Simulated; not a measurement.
Input for the program (plane-wave DFT, PAW):

```yaml
crystal:
  lattice:
    - [1.9007360694, 1.0973904813, 7.3922001681]
    - [-1.9007360694, 1.0973904813, 7.3922001681]
    - [0.0, -2.1947809627, 7.3922001681]
  atoms:
    - { symbol: K, position: [0.0, 0.0, 0.0] }
    - { symbol: Cr, position: [0.5, 0.5, 0.5], spin: 3.28 }
    - { symbol: Se, position: [0.77277, 0.77277, 0.77277], spin: -0.11 }
    - { symbol: Se, position: [0.22723, 0.22723, 0.22723], spin: -0.11 }
basis:
  ecutwfc: 500
kpoints:
  mp_grid: { grid: [9, 9, 9] }
hamiltonian:
  xc: r2scan
scf:
  occupations: { method: gaussian, width: 0.02 }
output:
  forces: true
  stress: true
  eigenvalues: true
  populations: true
magnetization:
  spin_polarized: true
relax:
  adjacent_minimum: "off"
  f_tol: 0.005
  max_steps: 80
  cell: { stress_tol: 0.05 }
```

It can be run as
```bash
dft run input.yaml --threads 1 --pin off --backend cpu --events-out ev --progress --plain --runs-dir out  # memory cap (--max-ram) not shown
```

These are results of an electronic-structure code, DFT r2SCAN, scalar-relativistic, plane waves, PAW, not measurements.

From the run's log, abridged (final results; tables in files aren't shown):

```
SCF 5 converged in 12 iterations: F = -15885.954621 eV  dr2 = 1.07e-11
SCF converged after 12 iterations
Stability not checked: this state was not tested for a lower state beside it, because the mixer in use, unlike msr1, does not test its closes by its own steps (another_mixer; see scf.mixing.algorithm and scf.lower_state_search)
Magnetization: 3.0000 μB (29.0000 up, 26.0000 down)
Absolute magnetization: 3.6733 μB (∫|ρ↑−ρ↓|, with the PAW one-centre terms)
Spin contamination: 0.1152 ħ² per cell (⟨S²⟩ above its minimum at these occupations)
Per-site moments (μB) at R_I (Å): [(-0.00619023, 1.33414909), (3.00648881, 1.06668641), (-0.10816717, 1.06668641), (-0.10816717, 1.06668641)]
Free energy (F): -15885.954621 eV
Harris-Foulkes:  -15885.954621 eV  (|F-HF|=1.27e-11)
Internal energy: -15885.954621 eV  (E = F + TS)
E sigma→0 (E₀):  -15885.954621 eV
Fermi energy:    8.538336 eV
--- Per-component energies (eV) ---
  E_band       = -1155.974588
  E_kinetic    = 834.837052
  E_local      = -8269.378293  (includes V_loc(G=0)·N_el)
  E_nonlocal   = -1096.008108
  E_hartree    = 3899.712294
  E_xc         = -468.525591
  E_vxc        = -597.514415  (∫ρ·V_xc dr)
  E_paw        = -5843.067193  (= ΣΔE_a)
  E_vpaw       = 138.986068  (= ΣTr[D̂ρ^β])
  E_aug_tail   = -0.000197  (compensation charges beyond the density's cutoff)
  E_vtau       = 33.678534  (kinetic-family band-sum trace: ∫τ·v_τ [+ j·A + Jᵃ·Aᵃ] dr)
  E_ewald      = -4939.526532
  E_core_change = -3.998053  (= ΣΔE_core)
  E_smearing   =  0.000000  (= −TS)
--- Forces (eV/Å), atoms counted from 1 ---
  atom   1  K      0.00000000     0.00000000     0.00000000
  atom   2  Cr     0.00000000     0.00000000     0.00000000
  atom   3  Se     0.00000000     0.00000000     0.00015146
  atom   4  Se     0.00000000     0.00000000    -0.00015146
--- Stress (GPa, compression-positive) ---
       -0.000431       0.000000       0.000000
        0.000000      -0.000431       0.000000
        0.000000       0.000000       0.000594
  P = ⅓ Tr σ = -0.0001 GPa (-0.001 kbar)
--- Band table (eV; the first three rows and the last of 170) ---
  k-point 0 ↑: bands = ["-67.7258", "-39.5509", "-39.5509", "-39.5477", "-39.5477", "-39.5370", "-39.5370", "-39.5359", "-39.5359", "-39.5304", "-39.5299", "-37.9068", "-37.8905", "-37.8905", "-23.4603", "-6.4005", "-6.0795", "-6.0795", "-5.6781", "-4.0992", "3.4125", "4.9574", "4.9574", "6.3912", "6.3912", "6.8304", "7.4807", "7.9105", "7.9105", "10.2547", "10.2547", "11.1889", "13.2019", "13.8565", "15.0583", "15.0583"]
  k-point 1 ↑: bands = ["-67.7257", "-39.5508", "-39.5506", "-39.5479", "-39.5476", "-39.5372", "-39.5371", "-39.5359", "-39.5358", "-39.5303", "-39.5298", "-37.9065", "-37.8920", "-37.8908", "-23.4559", "-6.3737", "-6.1552", "-6.0895", "-5.5410", "-4.1057", "3.5513", "4.7695", "5.0189", "6.1982", "6.2672", "6.6962", "7.4834", "7.6018", "7.8384", "9.8107", "10.2093", "11.5834", "13.7709", "14.3220", "14.8187", "15.2421"]
  k-point 2 ↑: bands = ["-67.7256", "-39.5503", "-39.5497", "-39.5484", "-39.5475", "-39.5375", "-39.5374", "-39.5358", "-39.5357", "-39.5300", "-39.5297", "-37.9056", "-37.8955", "-37.8915", "-23.4447", "-6.3071", "-6.2907", "-6.1147", "-5.2286", "-4.1190", "3.8724", "4.3791", "5.1870", "5.3453", "6.0118", "6.5279", "7.2176", "7.4909", "7.5659", "9.3151", "10.1691", "12.3228", "13.4396", "14.2314", "15.2007", "15.7786"]
  k-point 84 ↓: bands = ["-63.7412", "-39.5737", "-39.5737", "-39.5729", "-39.5728", "-39.5592", "-39.5592", "-39.5579", "-39.5578", "-39.5504", "-39.5502", "-33.8801", "-33.8788", "-33.8571", "-23.4619", "-6.5538", "-6.1452", "-6.0944", "-5.2377", "-4.5530", "4.3538", "5.3135", "5.8388", "6.7659", "7.0690", "7.4830", "10.3682", "10.6120", "11.1612", "11.3995", "11.7808", "12.3263", "14.3692", "14.6832", "14.9394", "15.3442"]
--- Relaxed structure (4 steps of the walk, 4 accepted, 1 SCFs on fresh bases) ---
  F+E_penalty+E_count = -15885.95462119 eV   max|allowed force component| = 1.515e-4 eV/Å   (the final SCF, on the basis selected at the relaxed cell)
  cell:  # Å, volume = 94.0803 Å³
    - [1.91724306, 1.10692080, 7.38845362]
    - [-1.91724306, 1.10692080, 7.38845362]
    - [0.0, -2.21384160, 7.38845362]
  atoms:
    - { symbol: K, position: [0.0, 0.0, 0.0] }
    - { symbol: Cr, position: [0.49999999, 0.49999999, 0.49999999] }
    - { symbol: Se, position: [0.77304354, 0.77304354, 0.77304354] }
    - { symbol: Se, position: [0.22695645, 0.22695645, 0.22695645] }
--- Löwdin populations: 4 sites ---
  site symbol q [e]    m [muB]
     0      K      8.2689     0.0043
     1     Cr     13.1753     3.2881
     2     Se     16.6804    -0.1691
     3     Se     16.6804    -0.1691
  spilling = 0.003546 (of n_electrons = 55.000000)
```

The relaxation met its thresholds.

The state reached may not be the lowest one. The cell holds one magnetic atom, so it can only be ferromagnetic; an antiferromagnetic order may lie lower.

The r2SCAN cell relaxation behind this (4 atoms in its input) needed 6.2 min of wall time on one thread (processor not recorded). The program was a development build.
